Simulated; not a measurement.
# LiAlSi2O6: the cost of one run

Program: an electronic-structure code. Level of theory: DFT PBE, scalar-relativistic, plane waves, PAW. These are calculated values, not measurements.

1 further run of the same task is left out (set aside as unsound or not needed).

### 1 Starting point

The structure is orthorhombic, space group C222 (No. 21). The conventional cell has a = 5.300 Å, b = 9.111 Å, c = 5.541 Å, α = 90.00°, β = 90.00°, γ = 90.00°. Li (site symmetry 222) is surrounded by 4 O at 1.99 Å. Al (site symmetry 222) has 4 O at 1.76 Å in its first shell of neighbours. Si (site symmetry 2) has 4 O at 1.63 Å in its first shell of neighbours. O (site symmetry 2) is surrounded by 2 Si at 1.63 Å. O (site symmetry 1) is surrounded by 1 Si at 1.63 Å and 1 Al at 1.76 Å and 1 Li at 1.99 Å.

Coordinates:

```cif
data_structure
_symmetry_space_group_name_H-M 'P 1'
_symmetry_Int_Tables_number 1
_cell_length_a 5.2704
_cell_length_b 5.2704
_cell_length_c 5.5406
_cell_angle_alpha 90.000
_cell_angle_beta 90.000
_cell_angle_gamma 119.623
_cell_volume 133.79
loop_
_atom_site_label
_atom_site_type_symbol
_atom_site_fract_x
_atom_site_fract_y
_atom_site_fract_z
_atom_site_occupancy
Li1 Li 0.00000 0.00000 0.50000 1
Al1 Al 0.50000 0.50000 0.50000 1
Si1 Si 0.50000 0.00000 0.16735 1
Si2 Si 0.00000 0.50000 0.83265 1
O1 O 0.22722 0.77278 0.00000 1
O2 O 0.17640 0.38461 0.66528 1
O3 O 0.61539 0.82360 0.33472 1
O4 O 0.77278 0.22722 0.00000 1
O5 O 0.82360 0.61539 0.66528 1
O6 O 0.38461 0.17640 0.33472 1
```

This is candidate A: structure listed in a database for this formula (C222, No. 21).

(A quick probe on a coarse mesh, which set the mesh and smearing, is not shown.)

### 3 Full relaxation (candidate A)

input.yaml reads:

```yaml
crystal:
  lattice:
    - [2.6502277629, -4.5556483377, 0.0]
    - [2.6502277629, 4.5556483377, 0.0]
    - [0.0, 0.0, 5.540645]
  atoms:
    - { symbol: Li, position: [0.0, 0.0, 0.5] }
    - { symbol: Al, position: [0.5, 0.5, 0.5] }
    - { symbol: Si, position: [0.5, 0.0, 0.16735] }
    - { symbol: Si, position: [0.0, 0.5, 0.83265] }
    - { symbol: O, position: [0.2272195, 0.7727805, 0.0] }
    - { symbol: O, position: [0.176404, 0.384607, 0.665282] }
    - { symbol: O, position: [0.615393, 0.823596, 0.334718] }
    - { symbol: O, position: [0.7727805, 0.2272195, 0.0] }
    - { symbol: O, position: [0.823596, 0.615393, 0.665282] }
    - { symbol: O, position: [0.384607, 0.176404, 0.334718] }
basis:
  ecutwfc: 420
kpoints:
  mp_grid: { grid: [6, 6, 4] }
hamiltonian:
  xc: pbe
scf:
  occupations: { method: gaussian, width: 0.02 }
output:
  forces: true
  stress: true
  eigenvalues: true
  write_density: true
  write_potential: true
  elf: true
  volumetric_format: npy
relax:
  adjacent_minimum: "off"
  f_tol: 0.01
  max_steps: 80
  cell: { stress_tol: 0.05 }
```

On the command line:

```sh
$ dft run input.yaml --threads 1 --pin off --max-ram 2560MiB --backend cpu --events-out ev --progress --plain --runs-dir out
```

**Question.** How long does this run take on 1 thread of Arm Neoverse V1, shared host, and how much memory does it need?

About 2.1 min, with a peak of 0.44 GiB.
